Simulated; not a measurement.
## ScCuO2: the effect of strain

ScCuO2:

```
Cu Sc O
1.0
     1.60775    0.92823    5.69633
    -1.60775    0.92823    5.69633
     0.00000   -1.85647    5.69633
Cu Sc O
1 1 2
Direct
  0.00000 0.00000 0.00000
  0.50000 0.50000 0.50000
  0.89480 0.89480 0.89480
  0.10520 0.10520 0.10520
```

Alike in all runs:

```yaml
Program: an electronic-structure code
Task: single point
Functional: PBE
Potentials_or_basis: built-in PAW
Cutoff: "420 eV (not typed: the program's choice for these potentials)"
k_mesh: 7 × 7 × 7
Occupations: fermi-dirac, width 0.05 eV
Spin: no spin polarisation
```

Question: One run gave: gap on the mesh 2.19 eV; pressure -1.8 GPa; largest force 1.16 eV/Å. Which strain did it use?
A. 0.02
B. 0.01
C. 0

Answer: A.

```csv
strain,gap on the mesh (eV),pressure (GPa),largest force (eV/Å)
0,2.20,2.8,0.91
0.01,2.20,0.4,1.04
0.02,2.19,-1.8,1.16
```

Caveats: odd divisions of the mesh miss points on the zone boundary, where band edges often lie, so the gap on the mesh can be too wide; forces of over 1 eV/Å show positions far from the minimum, so gaps and moduli don't describe the material at rest (some runs).

A k mesh can miss the band edges.

Cost: 3 timed runs behind this (PBE single point; inputs of 4 atoms) needed 1.4 to 1.9 s of wall time each, on 2 threads of Arm Neoverse V2. Launch command: `dft run input.yaml --threads 2 --pin off --max-ram 5632MiB --backend cpu --events-out ev --progress --plain --runs-dir out`. The hosts were shared with other jobs. The program was a development build.
